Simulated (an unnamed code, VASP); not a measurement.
## One calculation of Al2Ru, two programs

Contents of INCAR:

```
SYSTEM = Al2Ru
PREC = Accurate
ENCUT = 500
EDIFF = 1E-6
ISMEAR = 0
SIGMA = 0.02
LREAL = .FALSE.
LASPH = .TRUE.
NELM = 60
ALGO = Normal
ISIF = 2
LWAVE = .FALSE.
LCHARG = .TRUE.
GGA = PS
LELF = .TRUE.
LVHAR = .TRUE.
```

KPOINTS

```
Automatic mesh
0
G
  12 12 12
  0 0 0
```

POSCAR

```
Al2Ru
4.7638
   -0.327558172048      0.327558172048      0.886226455771
    0.327558172048     -0.327558172048      0.886226455771
    0.327558172048      0.327558172048     -0.886226455771
Ru Al
1 2
Direct
    0.0000000000      0.0000000000      0.0000000000
    0.3407978100      0.3407978100      0.0000000000
    0.6592021900      0.6592021900      0.0000000000
```

File input.yaml:

```yaml
crystal:
  lattice:
    - [-1.56042162, 1.56042162, 4.22180559]
    - [1.56042162, -1.56042162, 4.22180559]
    - [1.56042162, 1.56042162, -4.22180559]
  atoms:
    - { symbol: Ru, position: [0.0, 0.0, 0.0] }
    - { symbol: Al, position: [0.34079781, 0.34079781, 0.0] }
    - { symbol: Al, position: [0.65920219, 0.65920219, 0.0] }
hamiltonian:
  xc: pbesol
  pseudopotentials: { kind: paw }
kpoints:
  mp_grid: { grid: [12, 12, 12] }
scf:
  occupations: { method: gaussian, width: 0.02 }
output:
  forces: true
  stress: true
  eigenvalues: true
  write_density: true
  write_potential: true
  elf: true
  volumetric_format: npy
```

The cell comes from a database or a generator and needn't be the stable form of this composition.

Alike in both runs: task single point; functional PBEsol; k mesh 12 × 12 × 12; occupations gaussian, width 0.02 eV; no spin polarisation.

```csv
,VASP,unnamed code
version,VASP 6.6.1,unnamed code
potentials or method,"VASP PAW PBE potentials, release 64 (Ru, Al)",unnamed-code PAW
plane-wave cutoff (eV),500,420
valence electrons in the cell,14,22
```

|  | VASP | unnamed code | unnamed code less VASP |
| --- | --- | --- | --- |
| gap on the k mesh at the Fermi level (eV) | none | none | - |
| pressure (GPa) | -0.3 | -0.4 | -0.15 |
| largest component of the traceless stress (GPa) | 0.35 | 0.41 | +0.055 |
| rms of the force components (eV/Å) | 0.015 | 0.021 | +0.0058 |

Atom by atom the forces differ by 0.006 eV/Å (rms over components). A gap of «none» marks a metal or a gap that the smearing closes. The two sets of potentials don't hold the same shells in valence.

Caveats: the PAW data sets were made with another functional, which shifts forces and pressure a little (VASP); the PAW data sets come from PBE, with cores solved anew for the run's functional, which leaves a small shift of forces and pressure (unnamed code).

How long it took:

- unnamed code: 5 s of wall time on 2 threads of an Arm Neoverse V1, started by `dft run input.yaml --threads 2 --pin off --max-ram 5632MiB --backend cpu --events-out ev --progress --plain --runs-dir out`.

Each time is that of a single run on a shared host, so it is rough. A time includes anything else that the run computed. The unnamed code was a development build. These times show the scale of the cost.
